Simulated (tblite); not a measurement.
# CsLuS2 at GFN2-xTB (tblite): moving one setting at a time

Aim: start from a run with usual settings and see what each changed setting does to the results.

Method: GFN2-xTB (tblite), atoms fixed, no spin polarisation, in tblite 0.8.0.

### 1 The structure to begin with

Symmetry: R-3m, No. 166, trigonal system. The conventional cell has a = 3.999 Å, b = 3.999 Å, c = 24.101 Å, α = 90.00°, β = 90.00°, γ = 120.00°. Cs (site symmetry -3m) has 6 S at 3.46 Å as nearest neighbours. Around Lu (site symmetry -3m) lie 6 S at 2.72 Å. S (site symmetry 3m) has 3 Lu at 2.72 Å and 3 Cs at 3.46 Å as nearest neighbours.

Structure file:

```cif
data_structure
_symmetry_space_group_name_H-M 'P 1'
_symmetry_Int_Tables_number 1
_cell_length_a 8.3587
_cell_length_b 8.3587
_cell_length_c 8.3587
_cell_angle_alpha 27.678
_cell_angle_beta 27.678
_cell_angle_gamma 27.678
_cell_volume 111.24
loop_
_atom_site_label
_atom_site_type_symbol
_atom_site_fract_x
_atom_site_fract_y
_atom_site_fract_z
_atom_site_occupancy
Cs1 Cs 0.00000 0.00000 0.00000 1
Lu1 Lu 0.50000 0.50000 0.50000 1
S1 S 0.77378 0.77378 0.77378 1
S2 S 0.22622 0.22622 0.22622 1
```

The structure type (database structure) is imposed and need not be the compound's stable one.

### 2 The reference run

run.py

```python
import json
from ase import Atoms
from ase.build import make_supercell
from ase.units import Bohr, GPa, Hartree
from tblite.interface import Calculator

atoms = Atoms(['Cs', 'Lu', 'S', 'S'],
              cell=[[1.999338, 1.154319, 8.033545], [-1.999338, 1.154319, 8.033545], [0.0, -2.308637, 8.033545]],
              scaled_positions=[[-0.0, -0.0, -0.0], [0.5, 0.5, 0.5], [0.773784, 0.773784, 0.773784], [0.226216, 0.226216, 0.226216]],
              pbc=True)
cluster = make_supercell(atoms, [[3, -3, 0], [0, 3, -3], [1, 1, 1]])
calc = Calculator('GFN2-xTB', cluster.numbers, cluster.positions / Bohr, lattice=cluster.cell[:] / Bohr, periodic=cluster.pbc)
calc.set('temperature', 0.02 / Hartree)
calc.set('max-iter', 150)
res = calc.singlepoint()
levels = res.get('orbital-energies') * Hartree
nv = round(res.get('orbital-occupations').sum() / 2)
cells = len(cluster) // len(atoms)
out = {'energy_per_cell': res.get('energy') * Hartree / cells, 'homo': levels[nv - 1], 'lumo': levels[nv],
       'stress': (-res.get('virial') * Hartree / cluster.get_volume() / GPa).tolist(), 'charges': res.get('charges')[:len(atoms)].tolist(), 'electrons': 2 * nv / cells}
json.dump(out, open('results.json', 'w'))
for key, value in out.items():
    print(key, value)
```

On the command line:

```bash
python run.py
```

What it wrote:

```text
------------------------------------------------------------
  cycle        total energy    energy error   density error
------------------------------------------------------------
      1     -207.6700957317  -2.0824547E+02   2.5190751E+00
      2     -210.5395309764  -2.8694352E+00   2.9043439E+00
      3      339.4703715850   5.5000990E+02   1.2672472E+01
      4      10.07922464406  -3.2939115E+02   1.7008973E+00
      5     -212.4483081630  -2.2252753E+02   1.8594497E+00
      6     -215.1679819744  -2.7196738E+00   5.4608575E-01
      7     -215.2709748240  -1.0299285E-01   1.1159607E-01
      8     -215.2454548797   2.5519944E-02   6.6290626E-02
      9     -215.2414799384   3.9749413E-03   5.3431012E-02
     10     -215.2954409075  -5.3960969E-02   3.9699279E-02
     11     -215.3192270800  -2.3786172E-02   3.3225435E-02
     12     -215.3533002314  -3.4073151E-02   2.6813457E-02
     13     -215.3546958798  -1.3956483E-03   2.6389879E-02
     14     -215.3569820539  -2.2861741E-03   2.4524238E-02
     15     -215.3639286911  -6.9466372E-03   1.8719914E-02
     16     -215.3718214785  -7.8927874E-03   1.1906180E-02
     17     -215.3746791851  -2.8577066E-03   8.4716908E-03
     18     -215.3763297639  -1.6505788E-03   5.7015341E-03
     19     -215.3770839670  -7.5420309E-04   3.7094450E-03
     20     -215.3770310066   5.2960446E-05   3.8873981E-03
     21     -215.3772902498  -2.5924325E-04   2.9333643E-03
     22     -215.3775816327  -2.9138283E-04   1.1148503E-03
     23     -215.3776273728  -4.5740143E-05   3.2451320E-04
     24     -215.3776291301  -1.7572732E-06   3.1997722E-04
     25     -215.3776288375   2.9257760E-07   2.9977927E-04
     26     -215.3776301865  -1.3489442E-06   1.7106424E-04
     27     -215.3776300961   9.0403034E-08   1.7919849E-04
     28     -215.3776302866  -1.9051706E-07   1.3854413E-04
     29     -215.3776307332  -4.4664725E-07   6.2228624E-05
     30     -215.3776307796  -4.6387640E-08   5.2343188E-05
     31     -215.3776307834  -3.7543657E-09   4.9150407E-05
     32     -215.3776307820   1.3661463E-09   5.4627175E-05
     33     -215.3776307875  -5.5326836E-09   3.9991175E-05
     34     -215.3776307992  -1.1707812E-08   2.2136341E-05
     35     -215.3776308007  -1.5027695E-09   1.9693259E-05
------------------------------------------------------------

 total:                                  27.580 sec
energy_per_cell -217.0638463974987
homo -9.535625851176453
lumo -8.04541194353745
stress [[3.117090459968541, -4.701508531355721e-05, 2.281326785143656e-06], [-4.7015085313617115e-05, 3.1170044049637524, -4.782279933695594e-06], [2.281326785157954e-06, -4.782279933836311e-06, -4.528493364423108]]
charges [1.0022946119871343, 0.6963417484961673, -0.8493262788706005, -0.8493377665806907]
electrons 16.0
```

Wall time 29 s (1 thread of Arm Neoverse N1, shared host); peak memory 0.19 GiB.

Gap 1.49 eV; pressure 0.6 GPa. The 108 atoms of the cluster fold only a few k-points onto the zone centre, so gap and energy may not be converged in the cluster's size.

### 3 Change: accuracy = 0.01

run.py, as its differences from that of step 2:

```diff
@@ -14,2 +14,3 @@
 calc.set('max-iter', 150)
+calc.set('accuracy', 0.01)
 res = calc.singlepoint()
```

On the command line:

```bash
python run.py
```

What it wrote:

```text
------------------------------------------------------------
  cycle        total energy    energy error   density error
------------------------------------------------------------
      1     -207.6700957317  -2.0824547E+02   2.5190751E+00
      2     -210.5395309764  -2.8694352E+00   2.9043439E+00
      3      339.4703715850   5.5000990E+02   1.2672472E+01
      4      10.07922464406  -3.2939115E+02   1.7008973E+00
      5     -212.4483081630  -2.2252753E+02   1.8594497E+00
      6     -215.1679819744  -2.7196738E+00   5.4608575E-01
      7     -215.2709748240  -1.0299285E-01   1.1159607E-01
      8     -215.2454548797   2.5519944E-02   6.6290626E-02
      9     -215.2414799384   3.9749413E-03   5.3431012E-02
     10     -215.2954409075  -5.3960969E-02   3.9699279E-02
     11     -215.3192270800  -2.3786172E-02   3.3225435E-02
     12     -215.3533002314  -3.4073151E-02   2.6813457E-02
     13     -215.3546958798  -1.3956483E-03   2.6389879E-02
     14     -215.3569820539  -2.2861741E-03   2.4524238E-02
     15     -215.3639286911  -6.9466372E-03   1.8719914E-02
     16     -215.3718214785  -7.8927874E-03   1.1906180E-02
     17     -215.3746791851  -2.8577066E-03   8.4716908E-03
     18     -215.3763297639  -1.6505788E-03   5.7015341E-03
     19     -215.3770839670  -7.5420309E-04   3.7094450E-03
     20     -215.3770310066   5.2960446E-05   3.8873981E-03
     21     -215.3772902498  -2.5924325E-04   2.9333643E-03
     22     -215.3775816327  -2.9138283E-04   1.1148503E-03
     23     -215.3776273728  -4.5740143E-05   3.2451320E-04
     24     -215.3776291301  -1.7572732E-06   3.1997722E-04
     25     -215.3776288375   2.9257760E-07   2.9977927E-04
     26     -215.3776301865  -1.3489442E-06   1.7106424E-04
     27     -215.3776300961   9.0403034E-08   1.7919849E-04
[... 11 lines of this table left out ...]
     39     -215.3776308017   7.8441076E-10   1.6374007E-05
     40     -215.3776308050  -3.3166430E-09   6.9425444E-06
     41     -215.3776308056  -6.6194161E-10   3.1462727E-06
     42     -215.3776308059  -2.2376412E-10   1.4860742E-06
     43     -215.3776308059  -4.0330406E-11   1.0806008E-06
     44     -215.3776308059   1.4210855E-13   1.0809791E-06
     45     -215.3776308059   1.2931878E-11   1.0990500E-06
     46     -215.3776308059   1.0032863E-11   1.1792741E-06
     47     -215.3776308059  -1.9525714E-11   9.8313309E-07
     48     -215.3776308059   1.5091928E-11   1.1503394E-06
     49     -215.3776308059  -3.4987124E-11   6.9821942E-07
     50     -215.3776308059  -1.8587798E-11   2.1077713E-07
     51     -215.3776308059  -1.9326762E-12   9.2612075E-08
------------------------------------------------------------

 total:                                  34.430 sec
energy_per_cell -217.06384640274885
homo -9.53563228097013
lumo -8.045407600163278
stress [[3.1169890336460715, -4.701774521900969e-05, 2.282426456136953e-06], [-4.701774521901844e-05, 3.1169029820969434, -4.796009545661104e-06], [2.282426456184193e-06, -4.796009545618292e-06, -4.528883734089456]]
charges [1.0023127442934086, 0.6963432080030035, -0.8493366924259715, -0.8493465719820841]
electrons 16.0
```

It took 35 s on 1 thread of Arm Neoverse N1, shared host; peak memory 0.18 GiB.

Against the reference run the gap moves by 0.00 eV and the energy by 0.0 meV/atom.

### 4 Change: mixer-damping = 0.7

run.py, as its differences from that of step 3:

```diff
@@ -14,3 +14,3 @@
 calc.set('max-iter', 150)
-calc.set('accuracy', 0.01)
+calc.set('mixer-damping', 0.7)
 res = calc.singlepoint()
```

On the command line:

```bash
python run.py
```

What it wrote:

```text
[... start of the log left out ...]
    123      533.3233298517  -1.9302638E-01   1.1796775E+00
    124      537.2475394053   3.9242096E+00   1.1831133E+00
    125      522.8616686894  -1.4385871E+01   1.1699474E+00
    126      519.4390184529  -3.4226502E+00   1.1700999E+00
    127      517.0744185618  -2.3645999E+00   1.1622991E+00
    128      514.4664099565  -2.6080086E+00   1.1552663E+00
    129      509.7920158788  -4.6743941E+00   1.1493632E+00
    130      516.2417059586   6.4496901E+00   1.1599139E+00
    131      514.3189879334  -1.9227180E+00   1.1653122E+00
    132      516.3459920317   2.0270041E+00   1.1755959E+00
    133      516.3466014332   6.0940151E-04   1.1756148E+00
    134      516.6582907719   3.1168934E-01   1.1757951E+00
    135      521.7691276647   5.1108369E+00   1.1743682E+00
    136      534.6577369163   1.2888609E+01   1.1598771E+00
    137      524.8949163434  -9.7628206E+00   1.1288302E+00
    138      521.7194291489  -3.1754872E+00   1.1148571E+00
    139      521.8327467821   1.1331763E-01   1.1148914E+00
    140      522.4012606739   5.6851389E-01   1.1147122E+00
    141      519.5092678746  -2.8919928E+00   1.1102238E+00
    142      517.7167576611  -1.7925102E+00   1.1012794E+00
    143      517.2841439712  -4.3261369E-01   1.1015138E+00
    144      516.9708174980  -3.1332647E-01   1.1011885E+00
    145      517.4517208108   4.8090331E-01   1.1024024E+00
    146      519.5162592162   2.0645384E+00   1.1047116E+00
    147      516.0195418826  -3.4967173E+00   1.1040074E+00
    148      520.6984534633   4.6789116E+00   1.1062907E+00
    149      538.5287727014   1.7830319E+01   1.1139414E+00
    150      535.2081992443  -3.3205735E+00   1.1119618E+00
------------------------------------------------------------

 total:                            1 min,17.577 sec
tblite.exceptions.TBLiteRuntimeError: SCF not converged in 150 cycles
```

Wall time 79 s (1 thread of Arm Neoverse N1, shared host); peak memory 0.18 GiB.

The run did not converge.

### 5 Change: temperature = 0.1

run.py, as its differences from that of step 4:

```diff
@@ -12,5 +12,4 @@
 calc = Calculator('GFN2-xTB', cluster.numbers, cluster.positions / Bohr, lattice=cluster.cell[:] / Bohr, periodic=cluster.pbc)
-calc.set('temperature', 0.02 / Hartree)
+calc.set('temperature', 0.1 / Hartree)
 calc.set('max-iter', 150)
-calc.set('mixer-damping', 0.7)
 res = calc.singlepoint()
```

On the command line:

```bash
python run.py
```

What it wrote:

```text
------------------------------------------------------------
  cycle        total energy    energy error   density error
------------------------------------------------------------
      1     -207.6700957415  -2.0824547E+02   2.5190751E+00
      2     -210.5043141049  -2.8342184E+00   2.9042461E+00
      3      340.8318217851   5.5133614E+02   1.2663152E+01
      4      5.984451035902  -3.3484737E+02   1.6553345E+00
      5     -212.2957870015  -2.1828024E+02   1.6712595E+00
      6     -214.9592756723  -2.6634887E+00   5.4947403E-01
      7     -215.2628019059  -3.0352623E-01   1.2042187E-01
      8     -215.1414134624   1.2138844E-01   6.3019667E-02
      9     -215.2103744223  -6.8960960E-02   4.9212643E-02
     10     -215.3254918643  -1.1511744E-01   3.6215572E-02
     11     -215.3314697565  -5.9778922E-03   3.4123390E-02
     12     -215.3397482047  -8.2784482E-03   3.1137741E-02
     13     -215.3458572174  -6.1090127E-03   2.8552281E-02
     14     -215.3482877424  -2.4305250E-03   2.7563465E-02
     15     -215.3661892090  -1.7901467E-02   1.8019438E-02
     16     -215.3759122569  -9.7230479E-03   7.3883326E-03
     17     -215.3771128155  -1.2005586E-03   4.6783997E-03
     18     -215.3776885136  -5.7569814E-04   2.5749067E-03
     19     -215.3776956374  -7.1238028E-06   2.5337075E-03
     20     -215.3777767105  -8.1073078E-05   2.0236015E-03
     21     -215.3779113066  -1.3459612E-04   5.4797954E-04
     22     -215.3779208082  -9.5015945E-06   1.9135972E-04
     23     -215.3779222599  -1.4516114E-06   5.0558526E-05
     24     -215.3779223228  -6.2909123E-08   3.6629561E-05
     25     -215.3779223515  -2.8720962E-08   2.6316869E-05
     26     -215.3779223542  -2.7512783E-09   2.1985355E-05
     27     -215.3779223605  -6.2945844E-09   1.8165575E-05
------------------------------------------------------------

 total:                                  24.263 sec
energy_per_cell -217.06414023994694
homo -9.5360515137182
lumo -8.045019701985096
stress [[3.1132755856916763, -4.7007447017845556e-05, 2.275964125801631e-06], [-4.700744701775107e-05, 3.113189522923892, -4.731937634915065e-06], [2.2759641258890527e-06, -4.7319376349400265e-06, -4.52932779593538]]
charges [1.0022557386602446, 0.6956990133423955, -0.8489862396268366, -0.8489962097101832]
electrons 16.0
```

Run time: 25 s. Hardware: 1 thread of Arm Neoverse N1, shared host; peak memory 0.18 GiB.

Against the reference run the gap moves by 0.00 eV and the energy by -0.1 meV/atom.

### 6 Change: temperature = 2.0

run.py, as its differences from that of step 5:

```diff
@@ -12,3 +12,3 @@
 calc = Calculator('GFN2-xTB', cluster.numbers, cluster.positions / Bohr, lattice=cluster.cell[:] / Bohr, periodic=cluster.pbc)
-calc.set('temperature', 0.1 / Hartree)
+calc.set('temperature', 2.0 / Hartree)
 calc.set('max-iter', 150)
```

On the command line:

```bash
python run.py
```

What it wrote:

```text
------------------------------------------------------------
  cycle        total energy    energy error   density error
------------------------------------------------------------
      1     -228.2033797498  -2.2877875E+02   2.3926497E+00
      2     -229.9856078915  -1.7822281E+00   1.4894157E+00
      3     -209.3485903250   2.0637018E+01   6.3008287E-01
      4     -227.1478993748  -1.7799309E+01   3.5031755E-01
      5     -192.1284722238   3.5019427E+01   4.2922399E-01
      6     -223.3487280375  -3.1220256E+01   3.9191765E-01
      7     -222.4656490329   8.8307900E-01   3.9168869E-01
      8      3.255911839602   2.2572156E+02   4.7886011E-01
      9     -226.9006292559  -2.3015654E+02   2.7197927E-01
     10     -217.6899694005   9.2106599E+00   2.1602636E-01
     11     -230.2815634917  -1.2591594E+01   1.5520686E-01
     12     -230.7965377150  -5.1497422E-01   9.7697673E-02
     13     -231.6897933994  -8.9325568E-01   6.3551425E-02
     14     -231.8339815005  -1.4418810E-01   3.4208190E-02
     15     -231.8896372657  -5.5655765E-02   2.2791631E-02
     16     -231.8836268695   6.0103962E-03   1.5759892E-02
     17     -231.9699751002  -8.6348231E-02   8.6988079E-03
     18     -231.9712663631  -1.2912629E-03   5.8534341E-03
     19     -231.9724476417  -1.1812786E-03   3.2556219E-03
     20     -231.9703824524   2.0651894E-03   3.2008312E-03
     21     -231.9706549072  -2.7245483E-04   3.3610717E-03
     22     -231.9705465738   1.0833336E-04   3.6229142E-03
     23     -231.9716842030  -1.1376292E-03   2.7381648E-03
     24     -231.9726647632  -9.8056017E-04   2.3228391E-03
     25     -231.9718459538   8.1880937E-04   2.9832540E-03
     26     -231.9729430505  -1.0970967E-03   3.2013449E-03
     27     -231.9736756499  -7.3259932E-04   2.4355619E-03
[... 12 lines of this table left out ...]
     40     -231.9755738536   2.5092135E-08   5.6511587E-05
     41     -231.9755740384  -1.8484147E-07   5.2991234E-05
     42     -231.9755742545  -2.1609381E-07   5.0622989E-05
     43     -231.9755739309   3.2359446E-07   5.4467987E-05
     44     -231.9755745824  -6.5149473E-07   5.1973970E-05
     45     -231.9755747645  -1.8211514E-07   4.8491072E-05
     46     -231.9755746460   1.1847220E-07   5.4385208E-05
     47     -231.9755748336  -1.8757729E-07   5.9512806E-05
     48     -231.9755750037  -1.7011021E-07   5.6671526E-05
     49     -231.9755752109  -2.0721504E-07   4.2227836E-05
     50     -231.9755752396  -2.8612931E-08   2.8016572E-05
     51     -231.9755752415  -1.9769004E-09   2.1496226E-05
     52     -231.9755752550  -1.3492951E-08   1.7641882E-05
------------------------------------------------------------

 total:                                  36.137 sec
energy_per_cell -233.7917380181205
homo -9.711970654557382
lumo -7.892563678467029
stress [[1.2191664079918096, -3.039986166929121e-05, -1.5884249004752444e-07], [-3.0399861669149503e-05, 1.2191063826358612, -7.453313661424944e-06], [-1.5884248983695028e-07, -7.453313661335901e-06, -5.912647111005332]]
charges [0.8332755664083513, -0.5575849001350959, -0.1378359080016075, -0.13788692415673792]
electrons 16.0
```

Run time: 37 s. Hardware: 1 thread of Arm Neoverse N1, shared host; peak memory 0.18 GiB.

Against the reference run the gap moves by +0.33 eV and the energy by -4182.0 meV/atom. At a high electronic temperature the free energy holds a large −TS term.

### 7 Change: cluster = 1x1x1

run.py, as its differences from that of step 6:

```diff
@@ -10,5 +10,5 @@
               pbc=True)
-cluster = make_supercell(atoms, [[3, -3, 0], [0, 3, -3], [1, 1, 1]])
+cluster = make_supercell(atoms, [[1, -1, 0], [0, 1, -1], [1, 1, 1]])
 calc = Calculator('GFN2-xTB', cluster.numbers, cluster.positions / Bohr, lattice=cluster.cell[:] / Bohr, periodic=cluster.pbc)
-calc.set('temperature', 2.0 / Hartree)
+calc.set('temperature', 0.02 / Hartree)
 calc.set('max-iter', 150)
```

On the command line:

```bash
python run.py
```

What it wrote:

```text
------------------------------------------------------------
  cycle        total energy    energy error   density error
------------------------------------------------------------
      1     -21.96440813927  -2.2028338E+01   1.4193178E+00
      2     -22.88189360472  -9.1748547E-01   2.8235432E+00
      3     -23.29178933671  -4.0989573E-01   3.5565418E+00
      4      43.30988268488   6.6601672E+01   6.6033981E+00
      5      18.86322186401  -2.4446661E+01   7.5970263E+00
      6     -21.95774154029  -4.0820963E+01   6.1232794E+00
      7     -22.58494049562  -6.2719896E-01   4.3420113E+00
      8     -22.65578488046  -7.0844385E-02   3.9278105E+00
      9     -22.65370268857   2.0821919E-03   4.0677316E+00
     10     -22.63928095807   1.4421731E-02   3.9972073E+00
     11     -22.49405630842   1.4522465E-01   3.9140131E+00
     12     -23.33663608476  -8.4257978E-01   4.5455144E-01
     13     -22.97857081131   3.5806527E-01   2.7007954E+00
     14     -21.97590787888   1.0026629E+00   3.7324440E+00
     15     -22.83405684550  -8.5814897E-01   2.6251452E+00
     16     -23.29485257243  -4.6079573E-01   8.1632023E-01
     17     -23.32446219631  -2.9609624E-02   6.3273229E-01
     18     -23.30343903369   2.1023163E-02   8.6878149E-01
     19     -23.37309918955  -6.9660156E-02   1.1237825E-01
     20     -23.35520048991   1.7898700E-02   2.8800228E-01
     21     -23.35911228015  -3.9117902E-03   5.0039810E-01
     22     -23.35309955950   6.0127206E-03   5.7067214E-01
     23     -23.34912647936   3.9730801E-03   1.7709877E-01
     24     -23.35807372776  -8.9472484E-03   4.5247231E-01
     25     -23.35657807997   1.4956478E-03   4.8828305E-01
     26     -23.36632567649  -9.7475965E-03   3.5247939E-01
     27     -23.37126795654  -4.9422801E-03   1.7226737E-01
[... 28 lines of this table left out ...]
     56     -23.37750135265  -2.0011966E-07   7.6583942E-04
     57     -23.37750147796  -1.2530943E-07   4.1505993E-04
     58     -23.37750149250  -1.4532802E-08   1.4390903E-04
     59     -23.37750148798   4.5159965E-09   1.2979147E-04
     60     -23.37750148534   2.6383233E-09   2.5310344E-04
     61     -23.37750149660  -1.1257356E-08   2.1327892E-04
     62     -23.37750149730  -7.0476958E-10   2.0826067E-04
     63     -23.37750150132  -4.0158206E-09   2.6160551E-04
     64     -23.37750150206  -7.4473405E-10   2.4751769E-04
     65     -23.37750150720  -5.1326197E-09   4.2716751E-05
     66     -23.37750150728  -8.4064311E-11   3.1523858E-05
     67     -23.37750150769  -4.1033132E-10   8.6562342E-05
     68     -23.37750150887  -1.1786128E-09   1.6887915E-05
------------------------------------------------------------

 total:                                   1.644 sec
energy_per_cell -212.04473928102564
homo -8.467627882312515
lumo -7.1081592114251855
stress [[1.1003800720656394, -2.69532667460157e-05, -8.79403738922824e-08], [-2.6953266745826058e-05, 1.1003232322934207, -6.601627108375824e-06], [-8.794037408194137e-08, -6.601627108035237e-06, -0.9004059608537683]]
charges [0.8418437186894843, 0.7149915332994403, -0.7784339647534948, -0.7784429538235624]
electrons 16.0
```

It took 2.6 s on 1 thread of Arm Neoverse N1, shared host; peak memory 0.085 GiB.

Against the reference run the gap moves by -0.13 eV and the energy by +1254.8 meV/atom. One cell at the zone centre alone can't describe the crystal.

### 8 What moved

| change | ends | gap (eV) | energy (meV/atom) | pressure (GPa) | time |
| --- | --- | --- | --- | --- | --- |
| none | converged | 1.49 | 0 | 0.6 | 29 s |
| accuracy = 0.01 | converged | 0.00 | 0.0 | 0.0 | 35 s |
| mixer-damping = 0.7 | not converged | – | – | – | 79 s |
| temperature = 0.1 | converged | 0.00 | -0.1 | 0.0 | 25 s |
| temperature = 2.0 | converged | +0.33 | -4182.0 | -1.7 | 37 s |
| cluster = 1x1x1 | converged | -0.13 | +1254.8 | -0.1 | 2.6 s |

The first row holds values, the others changes from it. Keys are the program's: temperature in eV (tblite) or K (CP2K), cutoffs in Ry, CUTOFP in Å. Among the numerical settings, temperature = 2.0 moves the energy most (-4182.0 meV/atom). 1 of the 5 changes gave no result. The changed runs test settings; they are no properties of the crystal.
